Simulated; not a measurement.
NbRu under changes of volume

One of the cells (16.155 Å³/atom); the others are scaled copies at fixed shape and fractional positions:

```xyz
2
Lattice="2.3289 -1.6371 0.0000 2.3289 1.6371 0.0000 -0.0145 0.0000 4.2371" Properties=species:S:1:pos:R:3 pbc="T T T"
Ru    2.3217    0.0000    2.1185
Nb    0.0000    0.0000    0.0000
```

The cell comes from a database or a generator and needn't be the stable form of this composition.

```yaml
Program: an electronic-structure code
Functional: PBE0
Potentials_or_basis: built-in PAW
Cutoff: "420 eV (not typed: the program's choice for these potentials)"
k_mesh: 6 × 6 × 4
Occupations: fermi-dirac, width 0.05 eV
Spin: no spin polarisation
```

```tsv
volume (Å³/atom)	energy over the lowest point (meV/atom)	pressure (GPa)
15.186	6.02	5.9
15.509	0.00	0.2
15.832	3.71	-4.8
16.155	14.48	-9.2
16.478	37.30	-13.3
16.801	67.91	-17.0
17.124	?	?
```

Task: What does the run at 17.124 Å³/atom give?

Result: Energy over the lowest point 104.27 meV/atom; pressure -20.2 GPa.

Worked out: A Birch-Murnaghan fit of order 3 (a polynomial in V^(-2/3)) to the other rows has its minimum at 15.57 Å³/atom with B0 = V·E''(V) = 211 GPa (rough, since the energies scatter) at fixed shape and positions, which overstates the stiffness. It gives 108.91 meV/atom at 17.124 Å³/atom, against the run's 104.27, and -dE/dV = -22.7 GPa, against -20.2.

Energies are extrapolated to zero smearing.

Caveats: all runs use coarse meshes; the PAW data sets come from PBE, with cores solved anew for the run's functional, which leaves a small shift of forces and pressure; the thresholds are loose for stress.

Time and hardware: 7 timed runs behind this (PBE0 single point; inputs of 2 atoms) needed 15 to 36 s of wall time each (median 16 s), on one NVIDIA H100 GPU, with 2 threads of AMD EPYC 7R13 (Zen 3). The hosts were shared with other jobs. The program was a development build.
